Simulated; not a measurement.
Crystal: NbC (Niobocarbide).

```
CELL_PARAMETERS angstrom
0.00000 2.23455 2.23455
2.23455 0.00000 2.23455
2.23455 2.23455 0.00000
ATOMIC_POSITIONS crystal
Nb 0.00000 0.00000 0.00000
C 0.50000 0.50000 0.50000
```

Base run:

```yaml
Program: an electronic-structure code
Functional: r2SCAN
Potentials_or_basis: all-electron LAPW, scalar-relativistic
Cutoff: 288 eV (chosen from the basis error)
Basis_error_allowed: 0.001 eV/atom
k_mesh: 10 × 10 × 10
Occupations: fermi-dirac, width 0.05 eV
Spin: no spin polarisation
```

Its results: pressure 2.6 GPa.

Question: After a change of settings the same cell gave: pressure -4.2 GPa. Which change was it?
A. functional from r2SCAN to RPBE
B. functional from r2SCAN to PBEsol
C. functional from r2SCAN to PBE; occupations from fermi-dirac, width 0.05 eV to gaussian, width 0.029 eV
D. functional from r2SCAN to BLYP

Answer: B.

Time and hardware: 14 timed runs behind this (inputs of 2 atoms) needed 5.7 to 15 s of wall time each (median 7 s), on one thread of Arm Neoverse V2. The hosts were shared, and the program was a development build.
